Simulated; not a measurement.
## VPbO3: frozen-core PAW against all-electron methods

```xyz
5
Lattice="3.8001 0.0000 0.0000 0.0000 3.8001 0.0000 0.0000 0.0000 4.6703" Properties=species:S:1:pos:R:3 pbc="T T T"
V     0.0000    0.0000    0.0000
Pb    1.9000    1.9000    2.6658
O     1.9000    0.0000    4.1127
O     0.0000    1.9000    4.1127
O     0.0000    0.0000    1.6720
```

Atom numbers follow the list: V1, Pb2, O3, O4, O5.

The cell is a measured one (Crystallography Open Database entry 4000425); the temperature and pressure of the measurement aren't taken into account, and nothing was relaxed.

Semilocal functionals without U often leave such compounds metallic or with too small a gap, and the real magnetic order may differ.

The magnetic state is the one reached from the start moments; no search over orders was made, so it needn't be the ground state.

Spin–orbit coupling is left out, though it moves levels of the heavy atoms by tenths of an eV or more.

All numbers are computed: DFT, PBE, PAW with the program's default frozen-core files, scalar-relativistic; DFT, PBE, all-electron PAW with datasets made for the crystal, scalar-relativistic; DFT, PBE, all-electron LAPW, scalar-relativistic.

For PAW: a Γ-centred 9×9×8 k mesh, Fermi–Dirac smearing of 0.05 eV, cutoff 420 eV, spin-polarised from start moments V1 1.5 μB. The crystal-made all-electron datasets (AE datasets) take a cutoff of 600 eV at this cell. LAPW targets a basis error of 1 meV/atom. The runs share mesh, smearing and spin set-up. Plane-wave (PAW) pressures include the program's estimate of the Pulay term.

Stress and pressure are positive in compression.

Levels count from the Fermi level.

```
                              quantity     PAW  AE datasets    LAPW
                        pressure (GPa)    3.76         3.77    3.76
                       stress xx (GPa)    4.02         4.08    4.07
                       stress zz (GPa)    3.24         3.15    3.14
                 force on V1, z (eV/Å)   0.769        0.802   0.803
                force on Pb2, z (eV/Å)  -0.559       -0.558  -0.557
                 force on O3, z (eV/Å)   0.129        0.125   0.125
                 force on O5, z (eV/Å)  -0.469       -0.494  -0.495
               moment of the cell (μB)   1.000        1.000   1.000
highest filled spin-up level at Γ (eV)  -1.421       -1.449  -1.449
  lowest empty spin-up level at Γ (eV)   1.028        1.037   1.037
highest filled spin-up level at M (eV)  -0.219       -0.239  -0.239
  lowest empty spin-up level at M (eV)   0.300        0.309   0.309
highest filled spin-up level at Z (eV)  -1.424       -1.452  -1.452
  lowest empty spin-up level at Z (eV)   1.010        1.016   1.016
```

PAW's pressure differs from the LAPW value by about 0.01 GPa or less. Datasets made for the crystal and LAPW share parts of one code, so their agreement isn't an independent check.

Timing: 3 timed runs behind this (inputs of 5 atoms) took 42 s to 9 min of wall time each, on 2 threads (processor not recorded). The program was a development build.
